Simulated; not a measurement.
## LaGe₂Pt₂: field gradients at two levels of theory

Cell: a Materials Project structure (computed, not necessarily an observed phase) whose atoms were relaxed with PBE, the cell held.

Space group P2_1/c (No. 14); a = 9.8500, b = 4.4584, c = 8.8856 Å, β = 90.93°.

| site | Wyckoff | site symmetry | x | y | z |
| --- | --- | --- | --- | --- | --- |
| La | 4e | 1 | 0.7563 | 0.7448 | 0.8713 |
| Ge5 | 4e | 1 | 0.0002 | 0.7578 | 0.1253 |
| Ge6 | 4e | 1 | 0.6214 | 0.1943 | 0.6091 |
| Pt13 | 4e | 1 | 0.4996 | 0.6817 | 0.6405 |
| Pt14 | 4e | 1 | 0.8752 | 0.2564 | 0.1227 |

One atom of each set is listed.

First run. The numbers come from a DFT calculation (PBE, plane waves and PAW, scalar-relativistic, 420 eV cutoff, Γ-centred 4×8×4 k-points, Fermi–Dirac smearing 0.05 eV).

| site | V_zz (10²¹ V/m²) | η |
| --- | --- | --- |
| La | -3.27 | 0.73 |
| Ge5 | -7.33 | 0.18 |
| Ge6 | 3.07 | 0.80 |
| Pt13 | 9.50 | 0.19 |
| Pt14 | 2.06 | 0.57 |

Second run. The same atoms and settings, except that spin–orbit coupling is included (fully relativistic PAW files).

(1) Given the first result, estimate the second.

Answers

(1) 

| site | V_zz | η | change of V_zz |
| --- | --- | --- | --- |
| La | -3.35 | 0.69 | -0.08 |
| Ge5 | -7.16 | 0.17 | +0.17 |
| Ge6 | 3.15 | 0.77 | +0.08 |
| Pt13 | 8.53 | 0.35 | -0.97 |
| Pt14 | 1.92 | 0.73 | -0.14 |

The largest change of V_zz is on Pt13, from 9.50 to 8.53. In per cent, |V_zz| changes by +3 on La, -2 to +3 on Ge, -10 to -7 on Pt (all sites that start above 2). Where |V_zz| stays above 0.1, η moves most on Pt14, from 0.57 to 0.73.

The run finds no gap above 0.1 eV (a metal, or nearly one), so the gradients can move by 10 % or more with the k-mesh.

Run times: of two timed runs behind this (inputs of 20 atoms), the shorter needed 2 min of wall time and the longer 21 min, on 4 threads of Intel Xeon 6975P-C (Granite Rapids). Launch command: `dft run input.yaml --threads 4 --pin off --max-ram 10240MiB --backend cpu --events-out ev --progress --plain --runs-dir out`. The hosts were shared, and the program was a development build.
